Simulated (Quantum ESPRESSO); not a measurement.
**In2Te3 under changes of volume**

One of the cells (38.702 Å³/atom); the others are scaled copies at fixed shape and fractional positions:

```
Te In
1.0
    -2.23709    6.70678    3.22436
     2.23709   -6.70678    3.22436
     2.23709    6.70678   -3.22436
Te In
3 2
Direct
  0.37098 0.02343 0.34755
  0.97318 0.97318 0.00000
  0.67588 0.02343 0.65245
  0.07875 0.24005 0.83869
  0.40136 0.24005 0.16131
```

The cell is a database's computed one.

* Program: Quantum ESPRESSO 7.5
* Functional: PBE
* Potentials or basis: SSSP 1.3 efficiency PBE
* Cutoff: 748 eV
* Density cutoff: 5987 eV
* k mesh: 7 × 7 × 7
* Occupations: fermi-dirac, width 0.05 eV
* Spin: no spin polarisation

```tsv
volume (Å³/atom)	energy over the lowest point (meV/atom)	pressure (GPa)
36.380	?	?
37.154	7.68	1.6
37.928	1.97	0.8
38.702	0.00	0.0
39.476	1.34	-0.6
40.250	5.63	-1.2
41.024	12.55	-1.7
```

Task: What does the run at 36.380 Å³/atom give?

Result: Energy over the lowest point 17.58 meV/atom; pressure 2.5 GPa.

Worked out: A Birch-Murnaghan fit of order 3 (a polynomial in V^(-2/3)) to the other rows has its minimum at 38.76 Å³/atom with B0 = V·E''(V) = 34 GPa and B' = 4.9 at fixed shape and positions, which overstates the stiffness. It gives 17.58 meV/atom at 36.380 Å³/atom, against the run's 17.58, and -dE/dV = 2.5 GPa, against 2.5.

Energies are extrapolated to zero smearing.

Run times: 7 timed runs behind this (PBE single point; inputs of 5 atoms) needed 1.8 to 1.9 min of wall time each (median 1.9 min), on 2 MPI ranks of AMD EPYC 9R45 (Zen 5). Launch command: `OMP_NUM_THREADS=1 mpirun -n 2 pw.x -nk 2 -in pw.in > pw.out`. The hosts were shared, so the times are rough.
